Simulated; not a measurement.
Input and command of a calculation (plane waves; scalar-relativistic PAW potentials unless the input names others):

```yaml
crystal:
  lattice:
    - [5.0797170108, 0.0, 0.0]
    - [-2.5398585054, 4.3991639754, 0.0]
    - [0.0, 0.0, 5.5590141059]
  atoms:
    - { symbol: Si, position: [0.512144973, 0.0, 0.0] }
    - { symbol: Si, position: [0.487855027, 0.487855027, 0.3333333333] }
    - { symbol: Si, position: [0.0, 0.512144973, 0.6666666667] }
    - { symbol: O, position: [0.4172897115, 0.1832659835, 0.1872734392] }
    - { symbol: O, position: [0.1832659835, 0.4172897115, 0.4793932275] }
    - { symbol: O, position: [0.8167340165, 0.234023728, 0.8539401059] }
    - { symbol: O, position: [0.5827102885, 0.765976272, 0.1460598941] }
    - { symbol: O, position: [0.765976272, 0.5827102885, 0.5206067725] }
    - { symbol: O, position: [0.234023728, 0.8167340165, 0.8127265608] }
basis:
  ecutwfc: 420
kpoints:
  mp_grid: { grid: [6, 6, 4] }
hamiltonian:
  xc: pbesol
scf:
  occupations: { method: gaussian, width: 0.05 }
  max_iter: 50
output:
  forces: true
  eigenvalue: true
  stress: true
```

```bash
dft run input.yaml --threads 2 --pin off --max-ram 5120MiB --backend cpu --events-out ev --progress --plain --runs-dir out
```

Question: Will this input run?

Answer: The program refuses it, because of a misspelt key (the key output.eigenvalues typed as eigenvalue). With the key spelt rightly it is accepted.

Abridged log:
```
Error: YAML parse error: error: line 27 column 3: unknown field `eigenvalue`, expected one of write_density, write_potential, write_potential_components, volumetric_format, write_bands, fatbands, populations, hubbard, elf, band_densities, bader, dos, optics, efg, charged_corrections, wannier, polarization, topological_invariants, transmission, current_voltage, crpa, pair_interaction, rpa_energy, embedding, core_levels, xc_energy_on_converged_density, boltztrap, local_orbitals, orbitals, eigenstates, states_by_energy, atomic_orbital_hamiltonian, active_space, given_orbital_levels, support_matri ...
  --> <input>:27:3
   |
25 | output:
26 |   forces: true
27 |   eigenvalue: true
   |   ^ unknown field `eigenvalue`, expected one of write_density, write_potential, write_potential_components, volumetric_format, write_bands, fatbands, populations, hubbard, elf, band_densities, bader, dos, optics, efg, charged_corrections, wannier, polarization, topological_invariants, transmission, current_voltage, crpa, pair_interaction, rpa_energy, embedding, core_levels, xc_energy_on_converged_density, boltztrap, local_orbitals, orbitals, eigenstates, states_by_energy, atomic_orbital_hamiltonian, active_space, given_orbital_levels, support_matrices, forces, stress, cutoff_correction, e ...
28 |   stress: true
   |
```